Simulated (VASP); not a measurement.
# KH3O2 (P2_1/c) in VASP: electric field gradients with PBE

Aim: the electric field gradients of KH3O2 with PBE.

Program: VASP 6.6.1. These are calculated values, not measurements. Logs are shortened: lines on timing, memory, paths and dates and some standing lists are left out, and cuts for length are marked.

## (1) The crystal as given

It takes space group P2_1/c (No. 14, monoclinic). The conventional cell has a = 5.781 Å, b = 5.692 Å, c = 7.875 Å, α = 90.00°, β = 109.79°, γ = 90.00°. Around K (site symmetry 1) lie 10 H at 2.73 to 3.04 Å and 6 O at 2.76 to 2.86 Å. Around H (site symmetry 1) lie 1 O at 0.97 Å. H (site symmetry 1) is surrounded by 1 O at 1.02 Å. H (site symmetry 1) has 1 O at 1.02 Å as nearest neighbours. O (site symmetry 1) has 2 H at 1.02 Å as nearest neighbours. Around O (site symmetry 1) lie 1 H at 0.97 Å.

The cell comes from a database or a generator and needn't be the stable form of this composition.

## (2) Electric field gradients, PBE

INCAR

```
  PREC = Accurate
  ENCUT = 520
  EDIFF = 1E-8
  ISMEAR = -1
  SIGMA = 0.02
  LREAL = Auto
  LASPH = T
  NELM = 100
  ALGO = Fast
  ISIF = 2
  LWAVE = F
  LCHARG = F
  GGA = PE
  LEFG = T
  NBANDS = 66
```

KPOINTS

```
Automatic mesh
0
Gamma
  4 4 3
```

POSCAR

```
KH3O2
1.0
    5.7809945045      0.0000000000      0.0000000000
    0.0000000000      5.6918400700      0.0000000000
   -2.6658253077      0.0000000000      7.4103903556
K H O
4 12 8
Direct
    0.6995991500      0.7550947700      0.4233878100
    0.3004008500      0.2550947700      0.0766121900
    0.3004008500      0.2449052300      0.5766121900
    0.6995991500      0.7449052300      0.9233878100
    0.9865465000      0.9754613300      0.2467663400
    0.0134535000      0.4754613300      0.2532336600
    0.0134535000      0.0245386700      0.7532336600
    0.9865465000      0.5245386700      0.7467663400
    0.2292479400      0.7106291300      0.1539156000
    0.7707520600      0.2106291300      0.3460844000
    0.7707520600      0.2893708700      0.8460844000
    0.2292479400      0.7893708700      0.6539156000
    0.2290378400      0.7030915800      0.4585281000
    0.2290378400      0.7969084200      0.9585281000
    0.7709621600      0.2969084200      0.5414719000
    0.7709621600      0.2030915800      0.0414719000
    0.6568839900      0.2438586300      0.9148308800
    0.9445029600      0.1415663500      0.2374014900
    0.9445029600      0.3584336500      0.7374014900
    0.0554970400      0.8584336500      0.7625985100
    0.3431160100      0.7561413700      0.0851691200
    0.6568839900      0.2561413700      0.4148308800
    0.3431160100      0.7438586300      0.5851691200
    0.0554970400      0.6415663500      0.2625985100
```

Potentials or basis: VASP PAW PBE potentials, release 64 (K_sv, H, O).

Launch:

```bash
$ cat potpaw_PBE.64/K_sv/POTCAR potpaw_PBE.64/H/POTCAR potpaw_PBE.64/O/POTCAR > POTCAR
$ mpirun -np 1 vasp_std > vasp.out
```

OUTCAR:

```text
PREC = Accurate
   ENCUT = 520
   EDIFF = 1E-8
   ISMEAR = -1
   LREAL = Auto
   LASPH = T
   NELM = 100
   ISIF = 2
   GGA = PE

 ion  position               nearest neighbor table
   1  0.700  0.755  0.423-  21 2.76  23 2.77  20 2.83  24 2.83  22 2.85  22 2.86
   2  0.300  0.255  0.077-  22 2.76  17 2.77  19 2.83  18 2.83  21 2.85  21 2.86
   3  0.300  0.245  0.577-  17 2.76  22 2.77  18 2.83  19 2.83  23 2.85  23 2.86
   4  0.700  0.745  0.923-  23 2.76  21 2.77  24 2.83  20 2.83  17 2.85  17 2.86
   5  0.987  0.975  0.247-  18 0.97
   6  0.013  0.475  0.253-  24 0.97
   7  0.013  0.025  0.753-  20 0.97
   8  0.987  0.525  0.747-  19 0.97
   9  0.229  0.711  0.154-  21 1.02
  10  0.771  0.211  0.346-  22 1.02
  11  0.771  0.289  0.846-  17 1.02
  12  0.229  0.789  0.654-  23 1.02
  13  0.229  0.703  0.459-  23 1.02
  14  0.229  0.797  0.959-  21 1.02
  15  0.771  0.297  0.541-  22 1.02
  16  0.771  0.203  0.041-  17 1.02
  17  0.657  0.244  0.915-  11 1.02  16 1.02   3 2.76   2 2.77   4 2.85   4 2.86
  18  0.945  0.142  0.237-   5 0.97   3 2.83   2 2.83
  19  0.945  0.358  0.737-   8 0.97   2 2.83   3 2.83
  20  0.055  0.858  0.763-   7 0.97   1 2.83   4 2.83
  21  0.343  0.756  0.085-   9 1.02  14 1.02   1 2.76   4 2.77   2 2.85   2 2.86
  22  0.657  0.256  0.415-  10 1.02  15 1.02   2 2.76   3 2.77   1 2.85   1 2.86
  23  0.343  0.744  0.585-  12 1.02  13 1.02   4 2.76   1 2.77   3 2.85   3 2.86
  24  0.055  0.642  0.263-   6 0.97   4 2.83   1 2.83

  LATTYP: Found a simple monoclinic cell.
 ALAT       =     5.7809945045
 B/A-ratio  =     0.9845780109
 C/A-ratio  =     1.3622760121
 COS(beta)  =    -0.3385041682

  Lattice vectors:

 A1 = (   5.7809945045,   0.0000000000,   0.0000000000)
 A2 = (   0.0000000000,   5.6918400700,   0.0000000000)
 A3 = (  -2.6658253077,   0.0000000000,   7.4103903556)

Analysis of symmetry for initial positions (statically):
=====================================================================
 Subroutine PRICEL returns:
 Original cell was already a primitive cell.

 Routine SETGRP: Setting up the symmetry group for a
 simple monoclinic supercell.

 Subroutine GETGRP returns: Found  4 space group operations
[... 1540 lines left out ...]
------------------------ aborting loop because EDIFF is reached ----------------------------------------

  FORCE on cell =-STRESS in cart. coord.  units (eV):
  Direction    XX          YY          ZZ          XY          YZ          ZX
  --------------------------------------------------------------------------------------
  -------------------------------------------------------------------------------------
  Total        4.4224591      4.2314744      4.5681075      0.0000000      0.0000000     -0.0571275
  in kB       29.0588270     27.8039163     30.0158442      0.0000000      0.0000000     -0.3753699
  external PRESSURE =      28.9595292 kB  Pullay stress =       0.0000000 kB

 VOLUME and BASIS-vectors are now :
 -----------------------------------------------------------------------------
  energy-cutoff  :      520.00
  volume of cell :      243.84
      direct lattice vectors                 reciprocal lattice vectors
     5.780994504  0.000000000  0.000000000     0.172980618  0.000000000  0.062228315
     0.000000000  5.691840070  0.000000000     0.000000000  0.175690109  0.000000000
    -2.665825308  0.000000000  7.410390356     0.000000000  0.000000000  0.134945658

 POSITION                                       TOTAL-FORCE (eV/Angst)
 -----------------------------------------------------------------------------------
      2.91570      4.29788      3.13747        -0.013474     -0.003296      0.004067
      1.53238      1.45196      0.56773         0.013474     -0.003296     -0.004067
      0.19947      1.39396      4.27292         0.013474      0.003296     -0.004067
      1.58279      4.23988      6.84266        -0.013474      0.003296      0.004067
      5.04538      5.55217      1.82863         0.092194     -0.379515      0.029975
     -0.59730      2.70625      1.87656        -0.092194     -0.379515     -0.029975
[... 16 lines left out ...]
      0.42359      4.23392      4.33633         0.427874     -0.004959      0.161026
     -0.37921      3.65169      1.94596         0.073426      0.400892      0.016941
 -----------------------------------------------------------------------------------
    total drift:                                0.000000      0.000000     -0.000000

  FREE ENERGIE OF THE ION-ELECTRON SYSTEM (eV)
  ---------------------------------------------------
  free  energy   TOTEN  =      -114.0985045830 eV

  energy  without entropy=     -114.0985045830  energy(sigma->0) =     -114.09850458

 Electric field gradients (V/A^2)
---------------------------------------------------------------------
 ion       V_xx      V_yy      V_zz      V_xy      V_xz      V_yz
---------------------------------------------------------------------
   1       2.919     1.670    -4.589     3.326     3.229    -5.810
   2       2.919     1.670    -4.589    -3.326     3.229     5.810
   3       2.919     1.670    -4.589     3.326     3.229    -5.810
   4       2.919     1.670    -4.589    -3.326     3.229     5.810
   5     -17.151    36.707   -19.556   -13.552     0.819    -4.352
   6     -17.151    36.707   -19.556    13.552     0.819     4.352
[... 16 lines left out ...]
  23      12.202   -79.975    67.773   -21.146   -22.676    51.241
  24     -51.566   102.408   -50.842    44.120    -0.348    14.353
---------------------------------------------------------------------

 Electric field gradients after diagonalization (V/A^2)
 (convention: |V_zz| > |V_xx| > |V_yy|)
----------------------------------------------------------------------
 ion       V_xx      V_yy      V_zz     asymmetry (V_yy - V_xx)/ V_zz
----------------------------------------------------------------------
   1       6.006     3.659    -9.665       0.243
   2       6.006     3.659    -9.665       0.243
   3       6.006     3.659    -9.665       0.243
   4       6.006     3.659    -9.665       0.243
   5     -20.445   -19.806    40.251       0.016
   6     -20.445   -19.806    40.251       0.016
[... 16 lines left out ...]
  23      93.528     4.182   -97.710       0.914
  24     -64.592   -50.706   115.298       0.120
----------------------------------------------------------------------

           NMR quadrupolar parameters

 Cq : quadrupolar parameter    Cq=e*Q*V_zz/h
 eta: asymmetry parameters     (V_yy - V_xx)/ V_zz
 Q  : nuclear electric quadrupole moment in mb (millibarn)
----------------------------------------------------------------------
 ion       Cq(MHz)       eta       Q (mb)
----------------------------------------------------------------------
   1      -0.023       0.243       1.000
   2      -0.023       0.243       1.000
   3      -0.023       0.243       1.000
   4      -0.023       0.243       1.000
   5       0.097       0.016       1.000
   6       0.097       0.016       1.000
[... 16 lines left out ...]
  23      -0.236       0.914       1.000
  24       0.279       0.120       1.000
----------------------------------------------------------------------
```

OSZICAR:

```text
N       E                     dE             d eps       ncg     rms          rms(c)
DAV:   1     0.730816520856E+03    0.73082E+03   -0.48192E+04  2772   0.137E+03
DAV:   2    -0.656382879426E+02   -0.79645E+03   -0.76788E+03  3326   0.376E+02
DAV:   3    -0.125319992103E+03   -0.59682E+02   -0.59360E+02  3768   0.990E+01
[... 28 lines left out ...]
RMM:  32    -0.114098504539E+03   -0.34132E-07   -0.20748E-07  2808   0.100E-03    0.135E-04
RMM:  33    -0.114098504555E+03   -0.15691E-07   -0.14652E-07  2712   0.828E-04    0.126E-04
RMM:  34    -0.114098504569E+03   -0.14324E-07   -0.10459E-07  2626   0.691E-04    0.129E-04
RMM:  35    -0.114098504579E+03   -0.10293E-07   -0.72320E-08  2501   0.569E-04    0.132E-04
RMM:  36    -0.114098504583E+03   -0.38117E-08   -0.51294E-08  2320   0.472E-04
   1 F= -.11409850E+03 E0= -.11409850E+03  d E =-.273905E-11
```

stdout:

```text
POSCAR found type information on POSCAR K H O
[... 51 lines left out ...]
 num prob  num prob  num prob  num prob  num prob  num prob  num prob  num prob  num prob  num prob  num prob  num prob  num prob  num prob  num prob  num prob  num prob  num prob  num prob  num prob  num prob  num prob  num prob  num prob  num prob  num prob  num prob  num prob  num prob  num prob  num prob  num prob  num prob  num prob  num prob  num prob  num prob  num prob  num prob RMM:  30    -0.114098504463E+03   -0.77361E-07   -0
```

Run time: 14 min. Hardware: 1 thread of Intel Xeon Platinum 8488C (Sapphire Rapids), shared host; peak memory 0.46 GiB.

What came out:

- Free energy: -114.0985 eV
- Pressure: 2.9 GPa
- Largest force: 0.457 eV/Å
- Band gap on the k mesh: 4.66 eV, indirect (least direct gap 4.69 eV)

Forces in eV/Å, atoms in the order of the input:
```
K   -0.013 -0.003  0.004
K    0.013 -0.003 -0.004
K    0.013  0.003 -0.004
K   -0.013  0.003  0.004
H    0.092 -0.380  0.030
H   -0.092 -0.380 -0.030
H   -0.092  0.380 -0.030
H    0.092  0.380  0.030
H   -0.296 -0.095  0.171
H    0.296 -0.095 -0.171
H    0.296  0.095 -0.171
H   -0.296  0.095  0.171
H   -0.118 -0.085 -0.324
H   -0.118  0.085 -0.324
H    0.118  0.085  0.324
H    0.118 -0.085  0.324
O   -0.428 -0.005 -0.161
O   -0.073  0.401 -0.017
O   -0.073 -0.401 -0.017
O    0.073 -0.401  0.017
O    0.428  0.005  0.161
O   -0.428  0.005 -0.161
O    0.428 -0.005  0.161
O    0.073  0.401  0.017
```

Levels at points of the mesh, in eV from the valence-band top:
| k point | band 44 | band 45 | band 46 | band 47 | band 48 | band 49 | band 50 | band 51 | band 52 | band 53 |
| --- | --- | --- | --- | --- | --- | --- | --- | --- | --- | --- |
| (0.00, 0.00, 0.00) | -0.39 | -0.39 | -0.19 | -0.16 | -0.03 | 4.66 | 7.45 | 7.55 | 7.62 | 7.79 |
| (0.50, 0.00, 0.00) | -0.45 | -0.39 | -0.22 | -0.17 | 0.00 | 6.22 | 6.97 | 7.28 | 7.44 | 7.46 |
| (0.00, 0.50, 0.00) | -0.34 | -0.30 | -0.30 | -0.23 | -0.23 | 6.47 | 6.47 | 7.89 | 7.89 | 8.09 |
| (0.50, 0.50, 0.00) | -0.39 | -0.32 | -0.32 | -0.22 | -0.22 | 7.48 | 7.48 | 7.72 | 7.72 | 7.89 |

Electric field gradients, principal values (V/Å²):
```tsv
atom	Vxx	Vyy	Vzz
1 K	3.659	6.006	-9.665
2 K	3.659	6.006	-9.665
3 K	3.659	6.006	-9.665
4 K	3.659	6.006	-9.665
5 H	-19.806	-20.445	40.251
6 H	-19.806	-20.445	40.251
7 H	-19.806	-20.445	40.251
8 H	-19.806	-20.445	40.251
9 H	-9.841	-12.515	22.356
10 H	-9.841	-12.515	22.356
11 H	-9.841	-12.515	22.356
12 H	-9.841	-12.515	22.356
13 H	-9.631	-12.302	21.933
14 H	-9.631	-12.302	21.933
15 H	-9.631	-12.302	21.933
16 H	-9.631	-12.302	21.933
17 O	4.182	93.528	-97.710
18 O	-50.706	-64.592	115.298
19 O	-50.706	-64.592	115.298
20 O	-50.706	-64.592	115.298
21 O	4.182	93.528	-97.710
22 O	4.182	93.528	-97.710
23 O	4.182	93.528	-97.710
24 O	-50.706	-64.592	115.298
```

Caveat: an odd mesh through Γ misses points on the zone boundary, where band edges often lie.
